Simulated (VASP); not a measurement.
Set up this calculation in VASP 6.6.1, as the native input.

```
Task                   : relaxation of cell and atoms
Functional             : PBE
Potentials or basis    : VASP PAW PBE potentials, release 64 (Zr_sv, Os)
Cutoff                 : 600 eV
k mesh                 : 14 × 14 × 14
Occupations            : gaussian, width 0.1 eV
Spin                   : no spin polarisation
Target pressure        : 15 GPa
Dipole correction      : no
Further INCAR settings : ALGO = Normal; EDIFF = 1e-06; IBRION = 2; EDIFFG = -0.008; NSW = 70; ISIF = 3
Target pressure        : 15 GPa
```

The structure of ZrOs lies in POSCAR:

```
ZrOs
1.0
    3.2133311653      0.0000000000      0.0000000000
    0.0000000000      3.2133311653      0.0000000000
    0.0000000000      0.0000000000      3.2133311653
Zr Os
1 1
Direct
    0.5000000000      0.5000000000      0.5000000000
    0.0000000000      0.0000000000      0.0000000000
```

The input as run:

INCAR

```
  PREC = Accurate
  ENCUT = 600
  EDIFF = 1E-6
  ISMEAR = 0
  SIGMA = 0.1
  LREAL = F
  LASPH = T
  NELM = 100
  ALGO = Normal
  ISIF = 3
  LWAVE = F
  LCHARG = F
  GGA = PE
  IBRION = 2
  NSW = 70
  EDIFFG = -0.008
  PSTRESS = 150.0
```

KPOINTS

```
regular mesh
0
Gamma
  14 14 14
```

Potentials or basis: VASP PAW PBE potentials, release 64 (Zr_sv, Os).

Run with:

```bash
$ cat potpaw_PBE.64/Zr_sv/POTCAR potpaw_PBE.64/Os/POTCAR > POTCAR
$ mpirun -np 1 vasp_std > vasp.out
```

It gave:

| Quantity | Value |
| --- | --- |
| Relaxed volume | 16.62 Å³/atom |
| Relaxed cell | a = 3.215 Å, b = 3.215 Å, c = 3.215 Å, α = 90.00°, β = 90.00°, γ = 90.00° |
| Space group after relaxing (to 0.05 Å) | Pm-3m (No. 221) |
| Energy change on relaxing (the enthalpy is what falls) | -2.5 meV/atom |
| Ionic steps | 3 |
| Pressure after relaxing | 15.0 GPa |
| Band gap on the k mesh | none (metal or under the smearing width) |

Caveat: the cell is relaxed towards a set pressure, so the enthalpy falls and the energy may rise.

Run time: 110 s on 1 thread of Intel(R) Xeon(R) Platinum 8559C (Emerald Rapids) (shared host), peak memory 0.23 GiB.
